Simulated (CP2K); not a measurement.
Crystal: HfS2.

```
Hf S
1.0
     3.63966    0.00000    0.00000
    -1.81983    3.15204    0.00000
     0.00000    0.00000    6.05556
Hf S
1 2
Direct
  0.00000 0.00000 0.00000
  0.33333 0.66667 0.23605
  0.66667 0.33333 0.76395
```

The cell is a database's computed one.

Base run:

* Program: CP2K 2026.2
* Functional: PW91
* Potentials or basis: POTENTIAL_UZH Hf GTH-PBE-q12, S GTH-PBE-q6; TZVP-MOLOPT-PBE-GTH basis
* Density cutoff: 9184 eV
* k mesh: 8 × 8 × 5
* Occupations: fermi-dirac, width 0.05 eV
* Spin: no spin polarisation

Its results: band gap on the k mesh 1.27 eV, indirect (least direct gap 1.97 eV); pressure 0.7 GPa.

Question: After a change of settings the same cell gave: band gap on the k mesh 1.18 eV, indirect (least direct gap 1.89 eV); pressure -1.7 GPa. Which change was it?
A. functional from PW91 to TPSS
B. functional from PW91 to PBEsol
C. functional from PW91 to OLYP
D. functional from PW91 to LDA

Answer: B.

PBEsol binds more tightly than PW91, so the same cell stands under less pressure.

Caveats: the potentials were made for another functional, which shifts forces and pressure; spin-orbit coupling is left out, which moves the levels of the heavy elements; an odd mesh through Γ misses points on the zone boundary, where band edges often lie; this functional lacks dispersion, which binds the layers, so the pressure and a relaxed spacing across them are unreliable; the basis of atomic orbitals isn't converged, which shifts pressures, moduli and gaps.

Run times: 7 timed runs behind this (inputs of 3 atoms) took 34 to 83 s of wall time each (median 36 s), on one thread of Arm Neoverse V1. For example: PW91 single point, 34 s; LDA single point, 34 s; PBEsol single point, 35 s; PBE single point, 36 s; OLYP single point, 38 s; TPSS single point, 83 s. Launch command: `OMP_NUM_THREADS=1 cp2k.psmp -i hfs2_scf.inp -o hfs2_scf.out`. This isn't a like-for-like benchmark. The hosts were shared with other jobs.
